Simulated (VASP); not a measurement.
Runs of VASP 6.6.1 on DyN. The structure is cubic, space group Fm-3m (No. 225). Conventional cell: a = 4.905 Å, b = 4.905 Å, c = 4.905 Å, α = 90.00°, β = 90.00°, γ = 90.00°. Dy (site symmetry m-3m) has 6 N at 2.45 Å as nearest neighbours. N (site symmetry m-3m) is surrounded by 6 Dy at 2.45 Å. 

| task | level | cell | cutoff (eV) | gap on the mesh (eV) | pressure (GPa) | moment (μB) | relaxed volume (Å³/atom) |
| --- | --- | --- | --- | --- | --- | --- | --- |
| relaxation of cell and atoms | vdW-DF | relaxed | 600 | none | -0.1 | 5.01 | (b) |
| relaxation of cell and atoms | vdW-DF-cx | relaxed | 600 | none | -0.1 | 5.02 | 14.11 |
| relaxation of cell and atoms | vdW-DF2 | relaxed | 600 | none | 0.0 | 5.00 | 15.68 |
| band structure | revPBE | as given | 520 | - | 1.9 | 5.01 | - |
| band structure | RPBE | as given | 520 | - | 2.9 | 5.01 | - |
| relaxation of cell and atoms | optB86b-vdW | relaxed | 600 | none | 0.0 | 5.01 | (a) |
| relaxation of cell and atoms | RPBE | relaxed | 600 | none | 0.0 | 5.02 | 14.81 |

Alike in all rows: potentials or basis VASP PAW PBE potentials, release 64 (Dy, N); spin collinear, ferromagnetic start; k mesh 9 × 9 × 9; smearing fermi-dirac 0.05 eV.

Task: Fill in the values left out.

Result: (a) 14.33; (b) 15.23.

Caveats: the magnetic or orbital state may not be the lowest; the PAW data sets were made with another functional, which shifts forces and pressure a little; spin-orbit coupling is left out, which moves the levels of the heavy elements; without U or exact exchange the f levels are misplaced, which can close gaps and shift moments and volumes; the electronic state changed during the relaxation (some runs).

A k mesh can miss the band edges, and the runs leave out spin-orbit coupling on Dy.

A gap of «none» marks a metal or a gap under the smearing width.

Runs at the PBE level aren't shown here.

Wall times with 2 atoms in the input: RPBE band structure, 2.6 min; RPBE cell relaxation, 3.1 min; revPBE band structure, 3.5 min; vdW-DF cell relaxation, 8.1 min; vdW-DF-cx cell relaxation, 8.4 min; vdW-DF2 cell relaxation, 10 min; optB86b-vdW cell relaxation, 13 min. They ran on one MPI rank of Intel Xeon 6975P-C (Granite Rapids). Launch command: `mpirun -np 1 vasp_std > vasp.out`. This isn't a like-for-like benchmark. The hosts were shared with other jobs.
